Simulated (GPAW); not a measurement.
Set up this calculation in GPAW 26.7.0, as an ASE script.

```
Task                : single point
Functional          : LDA
Potentials or basis : the program's PAW data sets (release 1.2.1) made for this functional
Cutoff              : 500 eV
Basis               : pw
k mesh              : 7 × 7 × 7
Occupations         : fermi-dirac, width 0.05 eV
Spin                : no spin polarisation
Maxiter             : 80
```

The structure of AlAs lies in AlAs.cif:

```cif
data_AlAs
_cell_length_a 5.66080000
_cell_length_b 5.66080000
_cell_length_c 5.66080000
_cell_angle_alpha 90.00000000
_cell_angle_beta 90.00000000
_cell_angle_gamma 90.00000000
_space_group_name_H-M_alt 'F-43m'
_space_group_name_Hall 'F -4 2 3'
_space_group_IT_number 216
loop_
_space_group_symop_operation_xyz
'x,y,z'
'y,-x,-z'
'-x,-y,z'
'-y,x,-z'
'x,-y,-z'
'y,x,z'
'-x,y,-z'
'-y,-x,z'
'z,x,y'
'-z,y,-x'
'z,-x,-y'
'-z,-y,x'
'-z,x,-y'
'z,y,x'
'-z,-x,y'
'z,-y,-x'
'y,z,x'
'-x,-z,y'
'-y,z,-x'
'x,-z,-y'
'-y,-z,x'
'x,z,y'
'y,-z,-x'
'-x,z,-y'
'x,y+1/2,z+1/2'
'y,-x+1/2,-z+1/2'
'-x,-y+1/2,z+1/2'
'-y,x+1/2,-z+1/2'
'x,-y+1/2,-z+1/2'
'y,x+1/2,z+1/2'
'-x,y+1/2,-z+1/2'
'-y,-x+1/2,z+1/2'
'z,x+1/2,y+1/2'
'-z,y+1/2,-x+1/2'
'z,-x+1/2,-y+1/2'
'-z,-y+1/2,x+1/2'
'-z,x+1/2,-y+1/2'
'z,y+1/2,x+1/2'
'-z,-x+1/2,y+1/2'
'z,-y+1/2,-x+1/2'
'y,z+1/2,x+1/2'
'-x,-z+1/2,y+1/2'
'-y,z+1/2,-x+1/2'
'x,-z+1/2,-y+1/2'
'-y,-z+1/2,x+1/2'
'x,z+1/2,y+1/2'
'y,-z+1/2,-x+1/2'
'-x,z+1/2,-y+1/2'
'x+1/2,y,z+1/2'
'y+1/2,-x,-z+1/2'
'-x+1/2,-y,z+1/2'
'-y+1/2,x,-z+1/2'
'x+1/2,-y,-z+1/2'
'y+1/2,x,z+1/2'
'-x+1/2,y,-z+1/2'
'-y+1/2,-x,z+1/2'
'z+1/2,x,y+1/2'
'-z+1/2,y,-x+1/2'
'z+1/2,-x,-y+1/2'
'-z+1/2,-y,x+1/2'
'-z+1/2,x,-y+1/2'
'z+1/2,y,x+1/2'
'-z+1/2,-x,y+1/2'
'z+1/2,-y,-x+1/2'
'y+1/2,z,x+1/2'
'-x+1/2,-z,y+1/2'
'-y+1/2,z,-x+1/2'
'x+1/2,-z,-y+1/2'
'-y+1/2,-z,x+1/2'
'x+1/2,z,y+1/2'
'y+1/2,-z,-x+1/2'
'-x+1/2,z,-y+1/2'
'x+1/2,y+1/2,z'
'y+1/2,-x+1/2,-z'
'-x+1/2,-y+1/2,z'
'-y+1/2,x+1/2,-z'
'x+1/2,-y+1/2,-z'
'y+1/2,x+1/2,z'
'-x+1/2,y+1/2,-z'
'-y+1/2,-x+1/2,z'
'z+1/2,x+1/2,y'
'-z+1/2,y+1/2,-x'
'z+1/2,-x+1/2,-y'
'-z+1/2,-y+1/2,x'
'-z+1/2,x+1/2,-y'
'z+1/2,y+1/2,x'
'-z+1/2,-x+1/2,y'
'z+1/2,-y+1/2,-x'
'y+1/2,z+1/2,x'
'-x+1/2,-z+1/2,y'
'-y+1/2,z+1/2,-x'
'x+1/2,-z+1/2,-y'
'-y+1/2,-z+1/2,x'
'x+1/2,z+1/2,y'
'y+1/2,-z+1/2,-x'
'-x+1/2,z+1/2,-y'
loop_
_atom_site_label
_atom_site_type_symbol
_atom_site_symmetry_multiplicity
_atom_site_Wyckoff_symbol
_atom_site_fract_x
_atom_site_fract_y
_atom_site_fract_z
_atom_site_occupancy
As1 As 4 c 0.2500000000 0.2500000000 0.2500000000 1
Al1 Al 4 a 0.0000000000 0.0000000000 0.0000000000 1
```

The input as run:

run.py

```python
import spglib
from ase import Atoms
from ase.dft.bandgap import bandgap
from ase.io import read, write
from ase.units import GPa
from gpaw import GPAW, PW

atoms = read('AlAs.cif')
cell, positions, numbers = spglib.find_primitive(
    (atoms.cell[:], atoms.get_scaled_positions(), atoms.numbers), symprec=1e-4)
atoms = Atoms(numbers, cell=cell, scaled_positions=positions, pbc=True)

calc = GPAW(mode=PW(500),
            xc='LDA',
            kpts={'size': (7, 7, 7), 'gamma': True},
            occupations={'name': 'fermi-dirac', 'width': 0.05},
            nbands=11,
            convergence={'density': 1e-05, 'energy': 1e-05},
            maxiter=80,
            txt='gpaw.txt')
atoms.calc = calc
energy = atoms.get_potential_energy()
forces = atoms.get_forces()
stress = atoms.get_stress()
calc.write('gs.gpw')
write('result.traj', atoms)
print(f'Energy: {energy:.6f} eV')
print('Forces (eV/A):')
print(forces.round(4))
print('Stress (GPa):', (stress / GPa).round(3))
print('Fermi level:', round(calc.get_fermi_level(), 4), 'eV')
print(f'Gap: {bandgap(calc)[0]:.4f} eV, direct: {bandgap(calc, direct=True)[0]:.4f} eV')
```

Potentials or basis: the program's PAW data sets (release 1.2.1) made for this functional, pw.

Command:

```bash
$ OMP_NUM_THREADS=1 python run.py
```

It gave:

```
Pressure               : -1.0 GPa
Band gap on the k mesh : 1.45 eV, indirect (least direct gap 1.87 eV)
```

Caveat: the cutoff is short for stress and forces, so pressures can be off by a GPa or more; an odd mesh through Γ misses points on the zone boundary, where band edges often lie.

It took 6.3 s on 1 thread of Arm Neoverse V1, with other jobs on the host, peak memory 0.14 GiB.
